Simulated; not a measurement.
Two runs on LuTe

The cell is COD entry 1538178, as deposited and not checked against the literature; nothing was relaxed. The listed cell was then made from it by scaling, straining or moving an atom.

First run: DFT, PBE, all-electron LAPW, scalar-relativistic.

Command: `dft run input.yaml --threads 1 --pin off --max-ram 2048MiB --backend cpu --events-out ev --progress --plain --runs-dir out` The run took 15 s on 1 thread of Intel(R) Xeon(R) 6975P-C (Granite Rapids), on a shared host, peak memory 0.49 GiB.

```yaml
crystal:
  lattice:
    - [0.0, 2.9604960416, 2.9604960416]
    - [2.9604960416, 0.0, 2.9604960416]
    - [2.9604960416, 2.9604960416, 0.0]
  atoms:
    - { symbol: Lu, position: [0.0, 0.0, 0.0] }
    - { symbol: Te, position: [0.5, 0.5, 0.5] }
kpoints:
  mp_grid: { grid: [12, 12, 12] }
scf:
  occupations: { method: fermi_dirac, width: 0.03 }
hamiltonian:
  xc: pbe
  pseudopotentials: { kind: all_electron, lapw: { basis_error: 0.001 } }
output:
  forces: true
  stress: true
  eigenvalues: true
```

Result: converged; pressure 4.68 GPa; 10 SCF iterations.

Spin–orbit coupling is left out, though it moves levels of the heavy atoms by tenths of an eV or more.

The input is then changed:

```diff
@@ -10,5 +10,6 @@
   mp_grid: { grid: [12, 12, 12] }
 scf:
-  occupations: { method: fermi_dirac, width: 0.03 }
+  occupations: { method: tetrahedron }
+  convergence: { dr2_threshold: 1.0e-06 }
 hamiltonian:
   xc: pbe
```

Task: Predict the outcome of the changed run.

Result: It converged; energy at zero smearing +2.7 meV/atom from the first run; pressure 4.69 GPa; 9 SCF iterations.
